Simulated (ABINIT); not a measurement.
Input of an ABINIT 10.8.3 (patched build) run:

The input run.abi:

```
# Pseudopotentials
pp_dirpath "./"
pseudos "Ca.GGA_PBE-JTH.xml, F.GGA_PBE-JTH.xml"

# Structure
acell 7.2985328152 7.2985328152 7.2985328152
rprim
     0.0000000000     0.7071067812     0.7071067812
     0.7071067812     0.0000000000     0.7071067812
     0.7071067812     0.7071067812     0.0000000000
ntypat 2
znucl 20 9
natom 3
typat 1 2 2
xred
     0.0183600000    -0.0073850000    -0.0106090000
     0.7429940000     0.7543250000     0.7580690000
     0.2524690000     0.2397480000     0.2418440000
chkprim 0
chksymtnons 0
tolsym 1.0e-6

# Plane-wave basis
ecut 625.861884 eV
pawecutdg 45.0
pawxcdev 0

# k points
kptopt 1
ngkpt 8 8 8
nshiftk 1
shiftk 0.0 0.0 0.0

# Exchange and correlation
ixc 11

# Bands and occupations
nband 16
occopt 3
tsmear 0.05 eV

# SCF cycle
nstep 100
tolvrs 1.0e-9

# Output
iomode 3
prtwf 0
prtden 0
prteig 0
prtebands 0
enunit 2
```

Potentials or basis: JTH PAW PBE v2.0.

Launch:

```console
$ abinit run.abi > log 2>&1
```

Problem. Estimate the band gap on the k mesh.

Solution. 7.26 eV, indirect (least direct gap 7.52 eV).

Problem. What does it give for the pressure?

Solution. 2.3 GPa.

Problem. What does it give for the largest force?

Solution. 0.398 eV/Å.

Stress tensor (GPa, compression positive):
```
2.41 0.05 0.04
0.05 2.25 0.93
0.04 0.93 2.22
```

A k mesh can miss the band edges.

Run time: the PBE single point behind this (3 atoms in its input) took 2.7 min of wall time on one thread of Arm Neoverse V2. The host was shared with other jobs.
